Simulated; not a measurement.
## SCF questions for NiO

The cell (2 atoms) is NiO as an experimental structure (space group Fm-3m). Source: COD entry 4329325, which need not be the ambient phase.

```
O Ni
1.0
     0.00000    2.08855    2.08855
     2.08855    0.00000    2.08855
     2.08855    2.08855    0.00000
O Ni
1 1
Direct
  0.50000 0.50000 0.50000
  0.00000 0.00000 0.00000
```

Numbers behind element symbols give the atom's place in this list.

These are results of a development build ahead of 0.2.0, DFT, PBEsol+U, PAW, plane waves, scalar-relativistic, not measurements.

```json
{"Hubbard term (Dudarev form)": "U − J = 6.2 eV on Ni d, on Löwdin-orthonormalised all-electron atomic orbitals", "Plane-wave cutoff": "420 eV", "k-point mesh": "9×9×9 (Γ-centred)", "Occupations": "Gaussian smearing, 0.02 eV", "Spin": "collinear, starting moments Ni2 2.00 μB"}
```

Site moments are integrals over atomic spheres and don't add up to the total.

The starting density is a sum of atomic densities. β is the mixing step of the charge; the magnetisation has a step of its own, which the program sets unless it is named.

A static U favours moments and orbital order; the result depends on U and need not be the measured state. With one magnetic atom in the cell its copies can only be parallel; orders in a larger cell may lie lower. Only one magnetic start was run, with no search, so the state need not be the lowest.

Default run: converged in 12 iterations, spin-polarised, site moments O1 0.22, Ni2 1.71 μB, total 2.00 μB per cell, a gap of 2.05 eV on the k-mesh. The search for lower states is off, and runs that name a mixer don't switch to direct minimisation.

Question: Outcome with Broyden, β 0.4, magnetisation mixing 0.4 (limit 60 iterations)?

Answer: Converged in 12 iterations: the same free energy.

Question: Change to Methfessel–Paxton smearing, width 0.3 eV (limit 60 iterations). Does it converge, and to what?

Answer: Converged in 12 iterations: free energy unchanged, zero-width estimate unchanged.

Question: Outcome with density-residual threshold 1e-2 eV?

Answer: Converged in 8 iterations: a free energy 0.2 meV/atom higher, pressure 4.0 GPa against 3.4.

Question: Outcome with density-residual threshold 1e-4 eV?

Answer: Converged in 10 iterations: the same free energy, the program's other tests kept it going past the loose threshold.

Question: Outcome with Fermi–Dirac width 0.003 eV, no switch to direct minimisation (limit 60 iterations)?

Answer: Converged in 12 iterations: free energy unchanged, zero-width estimate unchanged.

Cost: 6 timed runs behind this (inputs of 2 atoms) needed 1.3 to 1.8 s of wall time each (median 1.4 s), on 2 threads of Intel Xeon Platinum 8488C (Sapphire Rapids). Launch command: `dft run input.yaml --threads 2 --pin off --max-ram 5120MiB --backend cpu --events-out ev --progress --plain --runs-dir out`. The hosts were shared with other jobs, which can slow a run.
